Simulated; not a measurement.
La₂Zr₂O₇: levels and charges under dearer methods

A database entry relaxed whole under r2SCAN at zero pressure (Fd-3m, No. 227):

```yaml
crystal:
  lattice:
    - [0.00000, 5.40659, 5.40659]
    - [5.40659, 0.00000, 5.40659]
    - [5.40659, 5.40659, 0.00000]
  atoms:
    - { symbol: La, position: [0.12500, 0.12500, 0.12500] }
    - { symbol: La, position: [0.62500, 0.12500, 0.12500] }
    - { symbol: La, position: [0.12500, 0.12500, 0.62500] }
    - { symbol: La, position: [0.12500, 0.62500, 0.12500] }
    - { symbol: Zr, position: [0.62500, 0.62500, 0.62500] }
    - { symbol: Zr, position: [0.12500, 0.62500, 0.62500] }
    - { symbol: Zr, position: [0.62500, 0.62500, 0.12500] }
    - { symbol: Zr, position: [0.62500, 0.12500, 0.62500] }
    - { symbol: O, position: [0.70659, 0.29341, 0.29341] }
    - { symbol: O, position: [0.54341, 0.95659, 0.54341] }
    - { symbol: O, position: [0.29341, 0.70659, 0.70659] }
    - { symbol: O, position: [0.95659, 0.54341, 0.95659] }
    - { symbol: O, position: [0.29341, 0.70659, 0.29341] }
    - { symbol: O, position: [0.54341, 0.54341, 0.95659] }
    - { symbol: O, position: [0.70659, 0.29341, 0.70659] }
    - { symbol: O, position: [0.95659, 0.95659, 0.54341] }
    - { symbol: O, position: [0.54341, 0.95659, 0.95659] }
    - { symbol: O, position: [0.29341, 0.29341, 0.70659] }
    - { symbol: O, position: [0.95659, 0.54341, 0.54341] }
    - { symbol: O, position: [0.70659, 0.70659, 0.29341] }
    - { symbol: O, position: [0.00000, 0.00000, 0.00000] }
    - { symbol: O, position: [0.25000, 0.25000, 0.25000] }
```

Its volume is 14.37 Å³ an atom, +0.8 % against the entry's 14.26, a cell as deposited in COD (1970).

Single points on this cell with plane-wave PAW DFT (r2SCAN 500 eV, hybrids 420 eV; fermi-dirac occupations of width 0.020 eV; no moments): r2SCAN on a 6×6×6 Γ-centred mesh; r2SCAN with spin-orbit coupling on a 6×6×6 Γ-centred mesh; HSE06 on a 4×4×4 Γ-centred mesh; PBE0 on a 4×4×4 Γ-centred mesh.

Problem. What does each level give for gap and charges?

Solution. The runs give:

```csv
level,"gap (eV), or kind",pressure (GPa),Bader charge of La (e),Bader charge of Zr (e),Bader charge of O (e)
r2SCAN,4.56,0.0,+2.17,+2.68,-1.39
r2SCAN with spin-orbit coupling,4.53,0.0,+2.17,+2.68,-1.39
HSE06,5.61,-1.6,+2.22,+2.73,-1.41
PBE0,6.35,-1.5,+2.22,+2.73,-1.42
```

Under r2SCAN the gap is 4.56 eV, over mesh and band path. HSE06 moves it by +1.05 eV and PBE0 by +1.80 eV; PBE0 keeps its exact exchange at long range, which widens the gap over HSE06's by 0.75 eV on their common mesh. Spin-orbit coupling moves the r2SCAN gap by -0.03 eV. The charge on Zr goes from +2.68 to +2.73 e under HSE06.

Caveats: the relaxation kept the start's symmetry; HSE06 is read on its mesh and at the zone's corners, PBE0 on its mesh alone; hybrid pressures are good to a few tenths of a GPa; pressure is positive in compression.

Timing: 5 timed runs behind this (inputs of 22 atoms) took 27 s to 7.2 min of wall time each (median 2.4 min), on 6 threads of Intel Xeon 6975P-C (Granite Rapids). Launch command: `dft run input.yaml --threads 6 --pin off --max-ram 14336MiB --backend cpu --events-out ev --progress --plain --runs-dir out`. The hosts were shared with other jobs. The program was a development build.
